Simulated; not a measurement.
# Nb2CS2: a Nb atom hops into a vacancy

One Nb atom is taken out of a 2×2×1 supercell of Nb2CS2. How high is the barrier for its neighbour Nb10, 3.22 Å away, to move into the hole? The program relaxes both ends, then the band.

All numbers below are computed with an electronic-structure code (DFT PBE, plane waves, PAW, scalar-relativistic, no spin polarisation).

## (1) Starting point

The cell holds 19 atoms (C4Nb7S8): a = 6.540 Å, b = 6.540 Å, c = 8.686 Å, α = 100.85°, β = 100.85°, γ = 60.00°.

The empty site lies at (4.88, 4.70, 0.98) Å, and Nb10 starts at (1.66, 4.72, 1.05) Å. All atoms were shaken by about 0.02 Å to break the symmetry.

The coordinates stand in the first input below.

## (2) Nudged elastic band

crystal.atoms is the first end and neb.final_atoms the second, which differs in Nb10 alone.

The input, input.yaml:

```yaml
crystal:
  lattice:
    - [3.26995198, 5.66372297, -1.1e-07]
    - [-3.26995198, 5.66372297, -1.1e-07]
    - [0.0, -1.88790749, 8.47784504]
  atoms:
    - { symbol: Nb, position: [0.18720107, 0.18658822, 0.12035494] }
    - { symbol: Nb, position: [0.31460791, 0.30805363, 0.87921556] }
    - { symbol: S, position: [0.11422799, 0.11793448, 0.68899965] }
    - { symbol: S, position: [0.38826047, 0.38152908, 0.31084891] }
    - { symbol: C, position: [-3.22e-05, 0.00175361, 0.00035407] }
    - { symbol: Nb, position: [0.31042629, 0.81503639, 0.88165032] }
    - { symbol: S, position: [0.11648736, 0.61333645, 0.69110916] }
    - { symbol: S, position: [0.38398064, 0.88302634, 0.31051403] }
    - { symbol: C, position: [0.00010573, 0.49906117, 0.00041912] }
    - { symbol: Nb, position: [0.69079029, 0.18327199, 0.12425127] }
    - { symbol: Nb, position: [0.81143476, 0.31829702, 0.87807771] }
    - { symbol: S, position: [0.61065434, 0.12280259, 0.69289262] }
    - { symbol: S, position: [0.88262795, 0.38792182, 0.3108591] }
    - { symbol: C, position: [0.50232037, -0.00066027, -6.008e-05] }
    - { symbol: Nb, position: [0.68489323, 0.6893662, 0.12057889] }
    - { symbol: Nb, position: [0.81386251, 0.81525874, 0.88128911] }
    - { symbol: S, position: [0.61365704, 0.61543684, 0.68904288] }
    - { symbol: S, position: [0.88506037, 0.88322907, 0.31051229] }
    - { symbol: C, position: [0.50096568, 0.49419694, -0.00058566] }
kpoints:
  mp_grid: { grid: [3, 3, 2] }
magnetization:
  spin_polarized: false
scf:
  occupations: { method: gaussian, width: 0.1 }
hamiltonian:
  pseudopotentials: { kind: paw }
  xc: pbe
basis:
  ecutwfc: 420
neb:
  images: 3
  relax_end_points: true
  climbing: true
  f_tol: 0.1
  max_iterations: 40
  order_check: false
  final_atoms:
    - { symbol: Nb, position: [0.18720107, 0.18658822, 0.12035494] }
    - { symbol: Nb, position: [0.31460791, 0.30805363, 0.87921556] }
    - { symbol: S, position: [0.11422799, 0.11793448, 0.68899965] }
    - { symbol: S, position: [0.38826047, 0.38152908, 0.31084891] }
    - { symbol: C, position: [-3.22e-05, 0.00175361, 0.00035407] }
    - { symbol: Nb, position: [0.31042629, 0.81503639, 0.88165032] }
    - { symbol: S, position: [0.11648736, 0.61333645, 0.69110916] }
    - { symbol: S, position: [0.38398064, 0.88302634, 0.31051403] }
    - { symbol: C, position: [0.00010573, 0.49906117, 0.00041912] }
    - { symbol: Nb, position: [1.1810095, -0.31175169, 0.11589166] }
    - { symbol: Nb, position: [0.81143476, 0.31829702, 0.87807771] }
    - { symbol: S, position: [0.61065434, 0.12280259, 0.69289262] }
    - { symbol: S, position: [0.88262795, 0.38792182, 0.3108591] }
    - { symbol: C, position: [0.50232037, -0.00066027, -6.008e-05] }
    - { symbol: Nb, position: [0.68489323, 0.6893662, 0.12057889] }
    - { symbol: Nb, position: [0.81386251, 0.81525874, 0.88128911] }
    - { symbol: S, position: [0.61365704, 0.61543684, 0.68904288] }
    - { symbol: S, position: [0.88506037, 0.88322907, 0.31051229] }
    - { symbol: C, position: [0.50096568, 0.49419694, -0.00058566] }
```

On the command line:

```sh
$ dft run input.yaml --threads 4 --pin off --max-ram 8192MiB --backend cpu --events-out ev --progress --plain --runs-dir out
```

Log (excerpt; [...] marks lines left out):

```text
Warning: neb: disabling space-group detection — the band's intermediate images generally break the endpoint symmetry, so no spatial operation reduces the k-mesh or symmetrises the density, except that a semilocal band can use its path's symmetry ahead of convergence; time reversal is [...]
Warning: RAYON_NUM_THREADS=4 ignored (pool sized by the plan → 4); use --threads N
[...]
Pseudopotentials: kind: paw
Pseudopotential: Nb, paw, valence charge 13, recommended cutoff 420 eV (normal), Nb.paw
Pseudopotential: S, paw, valence charge 6, recommended cutoff 420 eV (normal), S.paw
Pseudopotential: C, paw, valence charge 4, recommended cutoff 420 eV (normal), C.paw
Functional definition: PBE
[...]
parallel-image band execution: 3 concurrent image workers
NEB image 0
Crystal: 19 atoms, lattice volume = 314.021 Å³
Basis set: ecut = 420 eV, 6105 PW (Γ), exchange–correlation on 90×90×120 points (8 copies of the dense FFT grid, shifted against one another)
Bands: 97, of which v1, the nominal top of the filled ones, is band 78 counted from 1 (77 counted from 0)
Symmetry: 1 space group operations
k-points: 10 of 18 (time reversal used)
[...]
SCF iter   1: F=—  HF=-40095.199276 eV  |F-HF|=—  |Δ(HF+E_count)|=         —  Δρ=6.11e-3  dr2=3.82e-1  ethr=1.77e-3  ⟨swp⟩=5.9  Hψ=3996  notcnv=0  defer=6
[...]
NSCF: frozen V_eff on 10 k-points
NEB image 4
[...]
NSCF: frozen V_eff on 10 k-points
NEB end point (image 0): max|allowed force component| = 4.997e0 eV/Å (the criterion of neb.relax_end_points is 2.000e-2)
NEB end point (image 4): max|allowed force component| = 5.661e0 eV/Å (the criterion of neb.relax_end_points is 2.000e-2)
NEB image 0, for its relaxation
[...]
NEB image 0, for its relaxation
[...]
NEB image 0, for its relaxation
[...]
NEB image 0, for its relaxation
[...]
SCF iter   3: F=—  HF=-40098.249077 eV  |F-HF|=—  |Δ(HF+E_count)|=   7.03e-3  Δρ=3.95e-4  dr2=7.58e-4  ethr=2.75e-5  ⟨swp⟩=2.0  Hψ=1254  notcnv=0  defer=120
```

## (3) The log goes on

Output, continued (excerpt; [...] marks lines left out):

```text
SCF iter   4: F=—  HF=-40098.249054 eV  |F-HF|=—  |Δ(HF+E_count)|=   2.35e-5  Δρ=9.69e-5  dr2=6.41e-5  ethr=4.89e-7  ⟨swp⟩=2.0  Hψ=1329  notcnv=0  defer=120
[...]
NEB image 0, for its relaxation
[...]
NEB image 0, for its relaxation
[...]
NEB image 0, for its relaxation
[...]
NEB image 0
[...]
NSCF: frozen V_eff on 10 k-points
NEB end point (image 0): relaxed in 45 SCF iterations, 3.095477 eV lower, largest move of an atom 0.267 Å; not tested for a saddle point
NEB image 4, for its relaxation
[...]
NEB image 4, for its relaxation
[...]
NEB image 4, for its relaxation
[...]
NEB image 4, for its relaxation
[...]
NEB image 4, for its relaxation
[...]
NEB image 4, for its relaxation
[...]
NEB image 4, for its relaxation
SCF iter   1: F=—  HF=-40098.261458 eV  |F-HF|=—  |Δ(HF+E_count)|=         —  Δρ=5.36e-4  dr2=1.29e-3  ethr=7.79e-6  ⟨swp⟩=4.0  Hψ=2039  notcnv=0  defer=122
[...]
```

## (4) The output, continued

The log, continued (excerpt; [...] marks lines left out):

```text
SCF iter   2: F=—  HF=-40098.261315 eV  |F-HF|=—  |Δ(HF+E_count)|=   1.44e-4  Δρ=2.67e-4  dr2=3.67e-4  ethr=8.30e-7  ⟨swp⟩=2.0  Hψ=1579  notcnv=0  defer=122
[...]
NEB image 4, for its relaxation
[...]
NEB image 4, for its relaxation
[...]
NEB image 4
[...]
NSCF: frozen V_eff on 10 k-points
NEB end point (image 4): relaxed in 60 SCF iterations, 3.496364 eV lower, largest move of an atom 0.306 Å; not tested for a saddle point
NEB image 1
[...]
NEB image 2
[...]
NEB image 3
[...]
SCF iter   8: F=-40093.420794 eV  HF=-40093.420794 eV  |F-HF|=8.59e-9  |Δ(HF+E_count)|=   1.31e-7  Δρ=2.49e-6  dr2=5.49e-8  ethr=6.45e-11  ⟨swp⟩=4.3  Hψ=3072  notcnv=0
[...]
NEB iter   1: max|band force component| = 2.581e1 eV/Å  barrier→ = 13.8183 eV  barrier← = 13.8183 eV  Δτ_max = 0.1976 Å  (46 SCF iters)
[...]
    - { symbol: C, position: [0.0034055059285971016, 0.5102948066740631, 0.0036753363502738303] }
    - { symbol: Nb, position: [0.962666914795077, -0.03673520773435495, 0.2043071463685861] }
    - { symbol: Nb, position: [0.813655022697664, 0.3134520324926032, 0.8472661187419781] }
    - { symbol: S, position: [0.6139808192498033, 0.11940844293582772, 0.6697702020377277] }
    - { symbol: S, position: [0.8517659000398111, 0.3519647883750801, 0.30614798396354975] }
    - { symbol: C, position: [0.5097029250531712, 0.0039975219168606, 0.003671910958985969] }
    - { symbol: Nb, position: [0.6839183116940805, 0.6845158961316723, 0.12956423470562095] }
    - { symbol: Nb, position: [0.8197800616361833, 0.8203624073302705, 0.8658165751455377] }
    - { symbol: S, position: [0.6239744544530114, 0.6245484268916138, 0.6615013684524036] }
    - { symbol: S, position: [0.8396771635294682, 0.8402524499971444, 0.3794022694570326] }
    - { symbol: C, position: [0.512282902721849, 0.5128859757181445, -0.022042509447222195] }
```

Run time: 5.3 min. Hardware: 4 threads of an x86-64 CPU, shared host; peak memory 1.8 GiB.

## (5) What the band shows

The 3 inner images lie between the fixed ends 0 and 4. Energy is taken from image 0, and the path length is the program's own coordinate along the band.

| image | path (Å) | energy (eV) | Nb10 x y z (Å) | band force (eV/Å) |
| --- | --- | --- | --- | --- |
| 0 | 0.000 | 0.0000 | 1.63 4.68 1.29 | - |
| 1 | 1.106 | 1.4637 | 2.33 4.63 1.54 | 0.048 |
| 2* | 2.213 | 2.3816 | 3.27 4.86 1.73 | 0.043 |
| 3 | 3.319 | 1.4640 | 4.21 4.63 1.54 | 0.048 |
| 4 | 4.426 | 0.0000 | 4.90 4.68 1.29 | - |

The star marks the climbing image.

image, energy (eV) and a bar:
```
        0      0.000 
        1      1.464 ##################
        2      2.382 ##############################
        3      1.464 ##################
        4      0.000
```

How the highest energy settled:

| iteration | highest image above image 0 (eV) | largest band force (eV/Å) |
| --- | --- | --- |
| 1 | 13.8183 | 25.811 |
| 2 | 8.3193 | 11.228 |
| 3 | 4.8632 | 7.639 |
| 4 | 2.9637 | 2.900 |
| 5 | 4.2615 | 6.379 |
| 6 | 2.7933 | 3.299 |
| 7 | 2.4514 | 0.659 |
| 8 | 2.3988 | 0.142 |
| 9 | 2.3883 | 0.131 |
| 10 | 2.3835 | 0.171 |
| 11 | 2.3816 | 0.048 |

Positions of all images (Å):

```xyz
19
Lattice="3.270 5.664 0.000 -3.270 5.664 0.000 0.000 -1.888 8.478" Properties=species:S:1:pos:R:3 pbc="T T T" image=0 dE=0.0000
Nb    0.033    1.915    1.284
Nb   -0.033    1.915    7.340
S     0.029    0.014    5.680
S    -0.057    3.807    2.754
C    -0.054    0.032   -0.046
Nb   -1.637    4.671    7.344
S    -1.636    2.833    5.699
S    -1.636    6.525    2.722
C    -1.636    2.761   -0.052
Nb    1.634    4.681    1.291
Nb    1.634    4.723    7.279
S     1.634    2.783    5.668
S     1.634    6.611    2.856
C     1.634    2.834    0.061
Nb   -0.035    7.578    1.285
Nb    0.031    7.578    7.340
S    -0.029    5.678    5.680
S     0.057    9.472    2.752
C     0.054    5.695   -0.046
19
Lattice="3.270 5.664 0.000 -3.270 5.664 0.000 0.000 -1.888 8.478" Properties=species:S:1:pos:R:3 pbc="T T T" image=1 dE=1.4637
Nb    0.030    2.022    1.265
Nb   -0.014    2.021    7.381
S    -0.009    0.151    5.655
S     0.112    3.700    2.855
C    -0.006    0.108   -0.110
Nb   -1.673    4.760    7.219
S    -1.620    2.888    5.686
S    -1.665    6.256    2.548
C    -1.646    2.839   -0.007
Nb    2.327    4.633    1.539
Nb    1.640    4.763    7.233
S     1.601    2.874    5.678
S     1.641    6.500    2.781
C     1.683    2.920    0.088
Nb   -0.029    7.428    1.159
Nb    0.043    7.610    7.322
S    -0.022    5.800    5.625
S     0.035    9.025    3.122
C     0.000    5.807   -0.165
19
Lattice="3.270 5.664 0.000 -3.270 5.664 0.000 0.000 -1.888 8.478" Properties=species:S:1:pos:R:3 pbc="T T T" image=2 dE=2.3816
Nb   -0.002    2.112    1.244
Nb   -0.002    2.039    7.369
S    -0.002    0.173    5.640
S    -0.002    3.509    2.986
C    -0.002    0.150   -0.165
Nb   -1.640    4.784    7.183
S    -1.621    2.889    5.678
S    -1.638    6.239    2.595
C    -1.658    2.903    0.031
Nb    3.268    4.859    1.732
Nb    1.636    4.784    7.183
S     1.617    2.889    5.678
S     1.634    6.240    2.595
C     1.654    2.903    0.031
Nb   -0.002    7.506    1.098
Nb   -0.002    7.655    7.340
S    -0.002    5.822    5.608
S    -0.002    8.798    3.217
C    -0.002    5.848   -0.187
19
Lattice="3.270 5.664 0.000 -3.270 5.664 0.000 0.000 -1.888 8.478" Properties=species:S:1:pos:R:3 pbc="T T T" image=3 dE=1.4640
Nb   -0.034    2.022    1.263
Nb    0.010    2.020    7.379
S     0.005    0.151    5.653
S    -0.116    3.700    2.854
C     0.002    0.108   -0.112
Nb   -1.643    4.763    7.231
S    -1.604    2.873    5.677
S    -1.645    6.499    2.779
C    -1.687    2.919    0.087
Nb    4.209    4.633    1.537
Nb    1.669    4.760    7.217
S     1.616    2.888    5.684
S     1.661    6.256    2.546
C     1.642    2.839   -0.009
Nb    0.025    7.428    1.157
Nb   -0.047    7.610    7.320
S     0.018    5.799    5.623
S    -0.039    9.024    3.120
C    -0.003    5.807   -0.167
19
Lattice="3.270 5.664 0.000 -3.270 5.664 0.000 0.000 -1.888 8.478" Properties=species:S:1:pos:R:3 pbc="T T T" image=4 dE=0.0000
Nb   -0.037    1.914    1.281
Nb    0.028    1.915    7.337
S    -0.032    0.013    5.677
S     0.054    3.808    2.749
C     0.051    0.030   -0.050
Nb   -1.638    4.725    7.275
S    -1.638    2.782    5.665
S    -1.638    6.611    2.853
C    -1.638    2.833    0.057
Nb    4.902    4.681    1.287
Nb    1.632    4.670    7.341
S     1.632    2.832    5.695
S     1.632    6.523    2.717
C     1.632    2.760   -0.056
Nb    0.030    7.578    1.281
Nb   -0.035    7.579    7.337
S     0.026    5.676    5.677
S    -0.060    9.471    2.750
C    -0.057    5.694   -0.050
```

## (6) Summary of results

| quantity | value |
| --- | --- |
| relaxation of the ends | 3.095 eV lower, moves up to 0.27 Å; 3.496 eV lower, moves up to 0.31 Å |
| barrier forwards | 2.38 eV |
| barrier backwards | 2.38 eV |
| second end relative to first | 0.000 eV |
| highest image | 2 of 0 to 4, climbing |
| band iterations | 11 |

**Reading.** Along this path the system climbs 2.38 eV from the first end (92 kT at 300 K), which at an assumed attempt frequency of 10^13 s⁻¹ means a rate near 10^-27 s⁻¹. The ends differ by 1 meV at most. The input switches the test of curvatures off, so the top was not shown to be a first-order saddle. The cell of 19 atoms is small, so the barrier is not converged with size.
